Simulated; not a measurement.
The system is GdSe.

```xyz
2
Lattice="0.0000 2.8855 2.8855 2.8855 0.0000 2.8855 2.8855 2.8855 0.0000" Properties=species:S:1:pos:R:3 pbc="T T T"
Gd    0.0000    0.0000    0.0000
Se    2.8855    2.8855    2.8855
```

Base run:

* Program: an electronic-structure code
* Functional: LDA
* Potentials or basis: all-electron LAPW, scalar-relativistic
* Cutoff: 228 eV
* Density cutoff: 910 eV
* Basis error allowed: 0.001 eV/atom
* k mesh: 8 × 8 × 8
* Occupations: fermi-dirac, width 0.05 eV
* Spin: collinear spin, ferromagnetic start
* Starting moments: [7.0, 0.0] μB

Its results: pressure -2.7 GPa; net moment 6.74 μB per cell; site moments Gd +6.77; Se -0.03 μB.

Task: The run is repeated on the same cell with these changes: functional from LDA to r2SCAN. What comes out?

Result: Pressure 2.3 GPa; net moment 7.10 μB per cell; site moments Gd +7.06; Se -0.04 μB.

Caveats: an open f shell can end in a state above the lowest; a cell with one magnetic atom can't hold antiferromagnetic order, which such compounds often take.

Not every run made on this cell is shown here.

Wall time of the runs with 2 atoms in the input: LDA band structure, 30 s; r2SCAN band structure, 55 s. They ran on 2 threads of Intel Xeon Platinum 8259CL (Skylake/Cascade Lake). This isn't a like-for-like benchmark. The hosts were shared, so the times are rough. The program was a development build.
